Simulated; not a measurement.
What does this script print? It uses the program's Python interface.

Input file `POSCAR`:
```text
TlClO3
1.0
   3.05818776    1.76564553    2.90859932
  -3.05818776    1.76564553    2.90859932
   0.00000000   -3.53129106    2.90859932
Tl Cl O
1 1 3
Direct
   0.99934400    0.99934400    0.99934400
   0.51115800    0.51115800    0.51115800
   0.84104200    0.44422800    0.44422800
   0.44422800    0.44422800    0.84104200
   0.44422800    0.84104200    0.44422800
```

`kconv_tlclo3.py`:
```python
"""k-point test for TlClO3."""

import warnings

import dft
from ase.io import read
import pandas as pd

params = {
    "cutoff_ev": 300,
    "max_iterations": 80,
    "occupations": "methfessel_paxton",
    "smearing_width": 0.05,
    "xc": "r2SCAN",
}


def main() -> None:
    warnings.simplefilter("ignore", dft.DeckWarning)

    atoms = read("POSCAR", format="vasp")
    system = dft.Crystal.from_ase(atoms)

    calc = (
        system.calculation()
        .basis(params["cutoff_ev"], xc_grid=1)
        .scf(max_iterations=params["max_iterations"], lower_state_search="off")
        .occupations(params["occupations"], width=params["smearing_width"])
        .functional(params["xc"])
        .eigensolver("auto", mixed_precision=False)
    )

    rows = []
    for value in [(2, 2, 2), (3, 3, 3), (4, 4, 4), (5, 5, 5), (6, 6, 6)]:
        report = calc.kpoints(mesh=value).run(threads=1, pin="off").report
        rows.append((value, report["free_energy_ev"] / len(report["lattice"]["sites"]), report["n_iterations"], report["n_kpoints"]))

    table = pd.DataFrame(rows, columns=["mesh", "F/atom (eV)", "iterations", "k-points"])
    print(table.round(5).to_string(index=False))

    # the last row is the reference
    for row in rows[:-1]:
        shift = 1000 * (row[1] - rows[-1][1])
        print(f"{row[0]}: {shift:+.2f} meV/atom" + ("  (within 5 meV)" if abs(shift) < 5 else ""))


if __name__ == "__main__":
    main()
```

```console
$ python kconv_tlclo3.py
     mesh  F/atom (eV)  iterations  k-points
(2, 2, 2)  -2848.06719           7         4
(3, 3, 3)  -2848.08323           7         6
(4, 4, 4)  -2848.08160           7        13
(5, 5, 5)  -2848.07964           7        19
(6, 6, 6)  -2848.08123           7        32
(2, 2, 2): +14.03 meV/atom
(3, 3, 3): -2.00 meV/atom  (within 5 meV)
(4, 4, 4): -0.37 meV/atom  (within 5 meV)
(5, 5, 5): +1.59 meV/atom  (within 5 meV)
```

From 3×3×3 on it stays within 5 meV an atom of the value at 6×6×6; the first row (2×2×2) is off by 14.0 meV and the last but one by 1.59 meV. It goes up and down, since the sum over k-points isn't variational.

The cutoff lies under the one recommended for these potentials. xc_grid=1 is under the default for a meta-GGA and makes forces and stresses depend on the grid. Spin-orbit coupling, which matters for elements this heavy, is left out. This cell is a computed structure, which may not be the phase found in nature. Shifts are counted from the finest mesh, which is itself no proven limit. The script silences the warnings on its input, which a real study should read. Hardware and time: 19 s on 1 thread of Arm Neoverse V1 (shared host), peak memory 0.5 GiB.
